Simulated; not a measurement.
## SiC2N4 — ¹⁴N nuclear quadrupole resonance

Cell: a Materials Project structure (computed, not necessarily an observed phase), taken as it stands.

Space group Pn-3m:1 (No. 224); a = 6.6844 Å.

```
site  Wyckoff  site symmetry       x       y       z
  Si       2a           -43m  0.5000  0.5000  0.5000
   C       4c           .-3m  0.7500  0.2500  0.2500
   N       8e            .3m  0.1455  0.8545  0.1455
```

One atom of each set is listed.

Level of theory: DFT, r2SCAN, plane waves and PAW (field gradients read without the response of the frozen cores, which leaves them typically 4 to 6 % off), scalar-relativistic, 500 eV cutoff, Γ-centred 4×4×4 k-points, Fermi–Dirac smearing 0.02 eV.

¹⁴N: I = 1, Q = 20.44 mb (year-2017 value). Static lattice, zero field.

Task: The simulated lines lie at 1.80 MHz. What are |C_Q|, η and |V_zz| at N?

Result: For I = 1 the lines are ν± = (3/4)|C_Q|(1 ± η/3) and ν₀ = |C_Q|η/2. Here |C_Q| = 2.41 MHz, η = 0.00 and |V_zz| = 4.87 × 10²¹ V/m². The calculation gives V_zz positive; the lines don't show the sign. The site has 1 C at 1.21 Å, 1 Si at 1.69 Å, angle 180°.

An axis of threefold or higher order runs through N, so V_zz lies along it and η is zero.

The largest force is 0.6 eV/Å, so the atoms aren't at the calculated equilibrium and relaxing them would move these values.

Hardware: 1 thread of AMD EPYC 9R45 (Zen 5) (x86_64; 16 cores open to the job, memory cap 3.0 GiB, no GPU), a shared host with a load of 0.2 a core. Wall time 7.7 s, CPU time 7.6 s, peak memory 1.1 GiB.
